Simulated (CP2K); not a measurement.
**PBE/DZVP on CuCl: a test of settings**

Aim: start from a run with usual settings and see what each changed setting does to the results.

Computed with CP2K 2026.2 (PBE/DZVP, atoms fixed, no spin polarisation, unless a step's input says otherwise).

### 1 The starting structure

Symmetry: P6_3mc, No. 186, hexagonal system. The conventional cell has a = 3.764 Å, b = 3.764 Å, c = 6.267 Å, α = 90.00°, β = 90.00°, γ = 120.00°. Cu (site symmetry 3m) is surrounded by 4 Cl at 2.30 to 2.33 Å. Cl (site symmetry 3m) is surrounded by 4 Cu at 2.30 to 2.33 Å.

Coordinates:

```
Cu Cl
1.0
     3.76368    0.00000    0.00000
    -1.88184    3.25944    0.00000
     0.00000    0.00000    6.26716
Cu Cl
2 2
Direct
  0.33333 0.66667 0.00904
  0.66667 0.33333 0.50904
  0.33333 0.66667 0.37596
  0.66667 0.33333 0.87596
```

### 2 The reference run

A small atomic basis brings errors of its own in gap and pressure, and the grid adds noise to the pressure.

Contents of run.inp:

```
&GLOBAL
 PROJECT run
 RUN_TYPE ENERGY_FORCE
 PRINT_LEVEL LOW
&END GLOBAL
&FORCE_EVAL
 METHOD QS
 STRESS_TENSOR ANALYTICAL
 &DFT
  BASIS_SET_FILE_NAME BASIS_MOLOPT
  POTENTIAL_FILE_NAME GTH_POTENTIALS
  &QS
   EXTRAPOLATION USE_GUESS
  &END QS
  &MGRID
   CUTOFF 500
   REL_CUTOFF 50
  &END MGRID
  &XC
   &XC_FUNCTIONAL PBE
   &END XC_FUNCTIONAL
  &END XC
  &KPOINTS
   SCHEME MONKHORST-PACK 5 5 3
   SYMMETRY F
   FULL_GRID F
  &END KPOINTS
  &SCF
   ADDED_MOS 10
   EPS_SCF 1e-6
   MAX_SCF 80
   &DIAGONALIZATION
   &END DIAGONALIZATION
   &MIXING
    METHOD BROYDEN_MIXING
    ALPHA 0.3
   &END MIXING
   &SMEAR
    METHOD FERMI_DIRAC
    ELECTRONIC_TEMPERATURE [K] 232
   &END SMEAR
   &PRINT
    &ITERATION_INFO
    &END ITERATION_INFO
   &END PRINT
  &END SCF
  &PRINT
   &BAND_STRUCTURE
    FILE_NAME bands.bs
    ADDED_MOS 6
    &KPOINT_SET
     UNITS B_VECTOR
     SPECIAL_POINT 0.00000000 0.00000000 0.00000000
     NPOINTS 0
    &END KPOINT_SET
    &KPOINT_SET
     UNITS B_VECTOR
     SPECIAL_POINT 0.50000000 0.00000000 0.00000000
     NPOINTS 0
    &END KPOINT_SET
    &KPOINT_SET
     UNITS B_VECTOR
     SPECIAL_POINT 0.33333333 0.33333333 0.00000000
     NPOINTS 0
    &END KPOINT_SET
    &KPOINT_SET
     UNITS B_VECTOR
     SPECIAL_POINT 0.00000000 0.00000000 0.50000000
     NPOINTS 0
    &END KPOINT_SET
    &KPOINT_SET
     UNITS B_VECTOR
     SPECIAL_POINT 0.50000000 0.00000000 0.50000000
     NPOINTS 0
    &END KPOINT_SET
    &KPOINT_SET
     UNITS B_VECTOR
     SPECIAL_POINT 0.33333333 0.33333333 0.50000000
     NPOINTS 0
    &END KPOINT_SET
   &END BAND_STRUCTURE
  &END PRINT
 &END DFT
 &SUBSYS
  &CELL
   A 3.76367988 0.00000000 0.00000000
   B -1.88183994 3.25944239 0.00000000
   C 0.00000000 -0.00000000 6.26716468
  &END CELL
  &COORD
   SCALED
   Cu 0.33333333 0.66666667 0.00904096
   Cu 0.66666667 0.33333333 0.50904096
   Cl 0.33333333 0.66666667 0.37595904
   Cl 0.66666667 0.33333333 0.87595904
  &END COORD
  &KIND Cu
   BASIS_SET DZVP-MOLOPT-SR-GTH
   POTENTIAL GTH-PBE
  &END KIND
  &KIND Cl
   BASIS_SET DZVP-MOLOPT-SR-GTH
   POTENTIAL GTH-PBE
  &END KIND
 &END SUBSYS
 &PRINT
  &STRESS_TENSOR
  &END STRESS_TENSOR
  &FORCES
  &END FORCES
 &END PRINT
&END FORCE_EVAL
```

Command:

```sh
$ cp2k.psmp -i run.inp
```

The program printed, shortened:

```text
[...]
 CP2K| version string:                                       CP2K version 2026.2
[...]
                             - Atoms:                                          4
[...]
                             - Spherical basis functions:                     76
[...]
 Number of electrons:                                                         36
[...]
     1 NoMix/Diag. 0.30E+00    0.7     0.73582059      -126.3634807295 -1.26E+02
[...]
    12 Broy./Diag. 0.30E+00    1.1     0.00000032      -126.2455136252 -2.36E-06
  *** SCF run converged in    12 steps ***
[...]
  Overlap energy of the core charge distribution:               0.00000000864363
  Self energy of the core charge distribution:               -196.23308202733284
  Core Hamiltonian energy:                                     59.62074185242240
  Hartree energy:                                              31.88121940144115
  Exchange-correlation energy:                                -21.51439285988634
  Electronic entropic energy:                                  -0.00000000044880
  Fermi energy:                                                 0.15325144517466
  Total energy:                                              -126.24551362516078
  Total energy (extrapolated to T->0):                       -126.24551362493638
[...]
 ENERGY| Total FORCE_EVAL ( QS ) energy [hartree]           -126.245512996616242
 FORCES| Atomic forces [hartree/bohr]
 FORCES|   Atom     x               y               z               |f|
 FORCES|      1 -7.35070880E-08  5.47455648E-08 -9.32138742E-04   9.32138747E-04
 FORCES|      2  7.35070633E-08 -5.44434867E-08 -9.32137863E-04   9.32137867E-04
 FORCES|      3 -8.44912843E-08  6.94704308E-08  3.03101515E-05   3.03103489E-05
 FORCES|      4  8.44912648E-08 -6.97725406E-08  3.03095822E-05   3.03097803E-05
 FORCES| Sum    -4.41959850E-14 -3.17018349E-14 -1.80365687E-03
 FORCES| Total atomic force                                       1.80365687E-03
 STRESS| Analytical stress tensor [bar]
 STRESS|                        x                   y                   z
 STRESS|      x        2.95832932010E+04  -2.47950687171E+00  -2.46548986314E-08
 STRESS|      y       -2.47950687171E+00   2.95805102861E+04   3.35243472228E-03
 STRESS|      z       -2.46548986314E-08   3.35243472228E-03   3.15066690452E+04
 STRESS| 1/3 Trace                                             3.02234908441E+04
 STRESS| Determinant                                           2.75711364419E+13
[...]
```

Run time: 17 s. Hardware: 2 threads of Arm Neoverse V2, shared host; peak memory 0.38 GiB.

Gap 0.58 eV; pressure 3.0 GPa.

### 3 Change: XC_FUNCTIONAL = OLYP

Changes to run.inp since step 2:

```diff
@@ -19,3 +19,3 @@
   &XC
-   &XC_FUNCTIONAL PBE
+   &XC_FUNCTIONAL OLYP
    &END XC_FUNCTIONAL
```

Command:

```sh
$ cp2k.psmp -i run.inp
```

The program printed, shortened:

```text
[...]
 CP2K| version string:                                       CP2K version 2026.2
[...]
                             - Atoms:                                          4
[...]
                             - Spherical basis functions:                     76
[...]
 Number of electrons:                                                         36
[...]
     1 NoMix/Diag. 0.30E+00    0.7     0.80062611      -126.4675314237 -1.26E+02
[...]
    12 Broy./Diag. 0.30E+00    1.0     0.00000092      -126.3575379962 -2.26E-05
  *** SCF run converged in    12 steps ***
[...]
  Overlap energy of the core charge distribution:               0.00000000864363
  Self energy of the core charge distribution:               -196.23308202733284
  Core Hamiltonian energy:                                     60.02114657019704
  Hartree energy:                                              31.59983256206029
  Exchange-correlation energy:                                -21.74543510980373
  Electronic entropic energy:                                  -0.00000000000003
  Fermi energy:                                                 0.16757372001232
  Total energy:                                              -126.35753799623562
  Total energy (extrapolated to T->0):                       -126.35753799623561
[...]
 ENERGY| Total FORCE_EVAL ( QS ) energy [hartree]           -126.357531193404853
 FORCES| Atomic forces [hartree/bohr]
 FORCES|   Atom     x               y               z               |f|
 FORCES|      1 -2.65533387E-07  1.65464784E-07 -3.21641823E-03   3.21641825E-03
 FORCES|      2  2.65533351E-07 -1.64513491E-07 -3.21641754E-03   3.21641756E-03
 FORCES|      3 -1.29219606E-07  9.04672284E-08  1.82064549E-04   1.82064617E-04
 FORCES|      4  1.29219691E-07 -9.13608226E-08  1.82063635E-04   1.82063704E-04
 FORCES| Sum     4.84217075E-14  5.76993464E-11 -6.06870759E-03
 FORCES| Total atomic force                                       6.06870759E-03
[...]
```

Run time: 16 s. Hardware: 2 threads of Arm Neoverse V2, shared host; peak memory 0.38 GiB.

Totals of another method or basis aren't compared here.

### 4 Change: XC_FUNCTIONAL = BP

Changes to run.inp since step 3:

```diff
@@ -19,3 +19,3 @@
   &XC
-   &XC_FUNCTIONAL OLYP
+   &XC_FUNCTIONAL BP
    &END XC_FUNCTIONAL
```

Command:

```sh
$ cp2k.psmp -i run.inp
```

The program printed, shortened:

```text
[...]
 CP2K| version string:                                       CP2K version 2026.2
[...]
                             - Atoms:                                          4
[...]
                             - Spherical basis functions:                     76
[...]
 Number of electrons:                                                         36
[...]
     1 NoMix/Diag. 0.30E+00    0.7     0.73282454      -126.5453793257 -1.27E+02
[...]
    12 Broy./Diag. 0.30E+00    1.1     0.00000022      -126.4266109978  4.63E-07
  *** SCF run converged in    12 steps ***
[...]
  Overlap energy of the core charge distribution:               0.00000000864363
  Self energy of the core charge distribution:               -196.23308202733284
  Core Hamiltonian energy:                                     59.62096415855122
  Hartree energy:                                              31.88090052757587
  Exchange-correlation energy:                                -21.69539366492616
  Electronic entropic energy:                                  -0.00000000034295
  Fermi energy:                                                 0.14803203860062
  Total energy:                                              -126.42661099783122
  Total energy (extrapolated to T->0):                       -126.42661099765975
[...]
 ENERGY| Total FORCE_EVAL ( QS ) energy [hartree]           -126.426610280073220
 FORCES| Atomic forces [hartree/bohr]
 FORCES|   Atom     x               y               z               |f|
 FORCES|      1 -3.06923209E-08  3.02599315E-08 -1.18423693E-03   1.18423693E-03
 FORCES|      2  3.06923012E-08 -2.99506291E-08 -1.18423604E-03   1.18423604E-03
 FORCES|      3 -7.59365554E-08  6.51618401E-08  9.92323664E-05   9.92324169E-05
 FORCES|      4  7.59365460E-08 -6.54717344E-08  9.92318553E-05   9.92319060E-05
 FORCES| Sum    -2.89628356E-14 -5.91804089E-13 -2.17000875E-03
 FORCES| Total atomic force                                       2.17000875E-03
[...]
```

Run time: 17 s. Hardware: 2 threads of Arm Neoverse V2, shared host; peak memory 0.39 GiB.

Totals of another method or basis aren't compared here.

### 5 Change: EPS_SCF = 1e-4

Changes to run.inp since step 4:

```diff
@@ -19,3 +19,3 @@
   &XC
-   &XC_FUNCTIONAL BP
+   &XC_FUNCTIONAL PBE
    &END XC_FUNCTIONAL
@@ -29,3 +29,3 @@
    ADDED_MOS 10
-   EPS_SCF 1e-6
+   EPS_SCF 1e-4
    MAX_SCF 80
```

Command:

```sh
$ cp2k.psmp -i run.inp
```

The program printed, shortened:

```text
[...]
 CP2K| version string:                                       CP2K version 2026.2
[...]
                             - Atoms:                                          4
[...]
                             - Spherical basis functions:                     76
[...]
 Number of electrons:                                                         36
[...]
     1 NoMix/Diag. 0.30E+00    0.7     0.73582059      -126.3634807295 -1.26E+02
[...]
     7 Broy./Diag. 0.30E+00    1.1     0.00008515      -126.2442039257 -5.23E-03
  *** SCF run converged in     7 steps ***
[...]
  Overlap energy of the core charge distribution:               0.00000000864363
  Self energy of the core charge distribution:               -196.23308202733284
  Core Hamiltonian energy:                                     59.62192853835903
  Hartree energy:                                              31.88112254021266
  Exchange-correlation energy:                                -21.51417298508736
  Electronic entropic energy:                                  -0.00000000045826
  Fermi energy:                                                 0.15318848606647
  Total energy:                                              -126.24420392565943
  Total energy (extrapolated to T->0):                       -126.24420392543030
[...]
 ENERGY| Total FORCE_EVAL ( QS ) energy [hartree]           -126.245512981185556
 FORCES| Atomic forces [hartree/bohr]
 FORCES|   Atom     x               y               z               |f|
 FORCES|      1 -7.34866027E-08  5.47533328E-08 -9.33820117E-04   9.33820121E-04
 FORCES|      2  7.34865809E-08 -5.44498533E-08 -9.33819238E-04   9.33819243E-04
 FORCES|      3 -8.44791475E-08  6.94637388E-08  3.19809039E-05   3.19810909E-05
 FORCES|      4  8.44791265E-08 -6.97672498E-08  3.19803298E-05   3.19805175E-05
 FORCES| Sum    -4.27497673E-14 -3.14365164E-14 -1.80367812E-03
 FORCES| Total atomic force                                       1.80367812E-03
[...]
```

Wall time 11 s (2 threads of Arm Neoverse V2, shared host); peak memory 0.38 GiB.

Against the reference run the gap moves by 0.00 eV and the energy by 0.0 meV/atom.

### 6 Change: REL_CUTOFF = 80

Changes to run.inp since step 5:

```diff
@@ -16,3 +16,3 @@
    CUTOFF 500
-   REL_CUTOFF 50
+   REL_CUTOFF 80
   &END MGRID
@@ -29,3 +29,3 @@
    ADDED_MOS 10
-   EPS_SCF 1e-4
+   EPS_SCF 1e-6
    MAX_SCF 80
```

Command:

```sh
$ cp2k.psmp -i run.inp
```

The program printed, shortened:

```text
[...]
 CP2K| version string:                                       CP2K version 2026.2
[...]
                             - Atoms:                                          4
[...]
                             - Spherical basis functions:                     76
[...]
 Number of electrons:                                                         36
[...]
     1 NoMix/Diag. 0.30E+00    0.9     0.73582044      -126.3634806018 -1.26E+02
[...]
    12 Broy./Diag. 0.30E+00    1.3     0.00000032      -126.2455134872 -2.36E-06
  *** SCF run converged in    12 steps ***
[...]
  Overlap energy of the core charge distribution:               0.00000000864363
  Self energy of the core charge distribution:               -196.23308202733284
  Core Hamiltonian energy:                                     59.62074205313075
  Hartree energy:                                              31.88121920706892
  Exchange-correlation energy:                                -21.51439272821927
  Electronic entropic energy:                                  -0.00000000044880
  Fermi energy:                                                 0.15325144955162
  Total energy:                                              -126.24551348715761
  Total energy (extrapolated to T->0):                       -126.24551348693321
[...]
 ENERGY| Total FORCE_EVAL ( QS ) energy [hartree]           -126.245512858601401
 FORCES| Atomic forces [hartree/bohr]
 FORCES|   Atom     x               y               z               |f|
 FORCES|      1 -8.44761601E-08  6.10785324E-08 -9.32368260E-04   9.32368266E-04
 FORCES|      2  8.44761453E-08 -6.07764289E-08 -9.32367381E-04   9.32367386E-04
 FORCES|      3 -7.85539028E-08  6.60424958E-08  3.02392993E-05   3.02394734E-05
 FORCES|      4  7.85538897E-08 -6.63445906E-08  3.02387300E-05   3.02389048E-05
 FORCES| Sum    -2.78227547E-14  8.61013979E-15 -1.80425761E-03
 FORCES| Total atomic force                                       1.80425761E-03
[...]
```

It took 21 s on 2 threads of Arm Neoverse V2, shared host; peak memory 0.38 GiB.

Against the reference run the gap moves by 0.00 eV and the energy by 0.0 meV/atom.

### 7 Change: KPOINTS = 7x7x7

Changes to run.inp since step 6:

```diff
@@ -16,3 +16,3 @@
    CUTOFF 500
-   REL_CUTOFF 80
+   REL_CUTOFF 50
   &END MGRID
@@ -23,3 +23,3 @@
   &KPOINTS
-   SCHEME MONKHORST-PACK 5 5 3
+   SCHEME MONKHORST-PACK 7 7 7
    SYMMETRY F
```

Command:

```sh
$ cp2k.psmp -i run.inp
```

The program printed, shortened:

```text
[...]
 CP2K| version string:                                       CP2K version 2026.2
[...]
                             - Atoms:                                          4
[...]
                             - Spherical basis functions:                     76
[...]
 Number of electrons:                                                         36
[...]
     1 NoMix/Diag. 0.30E+00    1.8     0.73947602      -126.3634807295 -1.26E+02
[...]
    12 Broy./Diag. 0.30E+00    2.2     0.00000024      -126.2456507748  5.81E-06
  *** SCF run converged in    12 steps ***
[...]
  Overlap energy of the core charge distribution:               0.00000000864363
  Self energy of the core charge distribution:               -196.23308202733284
  Core Hamiltonian energy:                                     59.61866107064941
  Hartree energy:                                              31.88246312566647
  Exchange-correlation energy:                                -21.51369295226738
  Electronic entropic energy:                                  -0.00000000011385
  Fermi energy:                                                 0.15329621106073
  Total energy:                                              -126.24565077475455
  Total energy (extrapolated to T->0):                       -126.24565077469762
[...]
 ENERGY| Total FORCE_EVAL ( QS ) energy [hartree]           -126.245649964522372
 FORCES| Atomic forces [hartree/bohr]
 FORCES|   Atom     x               y               z               |f|
 FORCES|      1 -7.33640637E-08  5.46216934E-08 -9.73784616E-04   9.73784620E-04
 FORCES|      2  7.33640285E-08 -5.39595213E-08 -9.73784183E-04   9.73784188E-04
 FORCES|      3 -8.44102003E-08  6.91942868E-08  7.21397085E-05   7.21397911E-05
 FORCES|      4  8.44101828E-08 -6.98564368E-08  7.21390811E-05   7.21391643E-05
 FORCES| Sum    -5.26996984E-14  2.20273077E-14 -1.80329001E-03
 FORCES| Total atomic force                                       1.80329001E-03
[...]
```

Wall time 30 s (2 threads of Arm Neoverse V2, shared host); peak memory 0.41 GiB.

Against the reference run the gap moves by 0.00 eV and the energy by -0.9 meV/atom.

### 8 Change: BASIS_SET = DZVP-MOLOPT-GTH

Changes to run.inp since step 7:

```diff
@@ -23,3 +23,3 @@
   &KPOINTS
-   SCHEME MONKHORST-PACK 7 7 7
+   SCHEME MONKHORST-PACK 5 5 3
    SYMMETRY F
@@ -97,3 +97,3 @@
   &KIND Cu
-   BASIS_SET DZVP-MOLOPT-SR-GTH
+   BASIS_SET DZVP-MOLOPT-GTH
    POTENTIAL GTH-PBE
@@ -101,3 +101,3 @@
   &KIND Cl
-   BASIS_SET DZVP-MOLOPT-SR-GTH
+   BASIS_SET DZVP-MOLOPT-GTH
    POTENTIAL GTH-PBE
```

Command:

```sh
$ cp2k.psmp -i run.inp
```

The program printed:

```text
[... start of the log left out ...]
 * /| |                                                                        *
 *******************************************************************************

 ===== Routine Calling Stack =====

            3 read_qs_kind
            2 create_qs_kind_set
            1 CP2K

Program received signal SIGABRT: Process abort signal.

Backtrace for this error:
#0  0x5ad85ee0f957 in ???
#1  0x5ad87f6c4cac in __pthread_kill_implementation
#2  0x5ad87f66bfb7 in raise
#3  0x5ad87f655d37 in abort
#4  0x5ad85f4e2d83 in ???
#5  0x5ad85f4e4297 in ???
#6  0x5ad85f43551b in ???
#7  0x5ad85f11c01b in ???
#8  0x5ad85f124daf in ???
#9  0x5ad85f1f7903 in ???
#10  0x5ad85f0b3803 in ???
#11  0x5ad85eeb546f in ???
#12  0x5ad85f796783 in ???
#13  0x5ad85f799d0b in ???
#14  0x5ad85eeb0db3 in ???
#15  0x5ad85eeaef13 in ???
#16  0x5ad87f656573 in __libc_start_call_main
#17  0x5ad87f656657 in __libc_start_main_impl
#18  0x5ad85eeaf06f in ???
#19  0xffffffffffffffff in ???
```

Wall time 0.22 s (2 threads of Arm Neoverse V2, shared host); peak memory 0.13 GiB.

The program refused the job.

### 9 What moved

| change | ends | gap (eV) | energy (meV/atom) | pressure (GPa) | time |
| --- | --- | --- | --- | --- | --- |
| none | converged | 0.58 | 0 | 3.0 | 17 s |
| XC_FUNCTIONAL = OLYP | converged | +0.47 | – | +2.6 | 16 s |
| XC_FUNCTIONAL = BP | converged | +0.01 | – | +0.2 | 17 s |
| EPS_SCF = 1e-4 | converged | 0.00 | 0.0 | 0.0 | 11 s |
| REL_CUTOFF = 80 | converged | 0.00 | 0.0 | 0.0 | 21 s |
| KPOINTS = 7x7x7 | converged | 0.00 | -0.9 | 0.0 | 30 s |
| BASIS_SET = DZVP-MOLOPT-GTH | refused | – | – | – | 0.22 s |

The first row holds values, the others changes from it. Keys are the program's: temperature in eV (tblite) or K (CP2K), cutoffs in Ry, CUTOFP in Å. Among the numerical settings, KPOINTS = 7x7x7 moves the energy most (-0.9 meV/atom). 1 of the 6 changes gave no result. The changed runs test settings; they are no properties of the crystal.
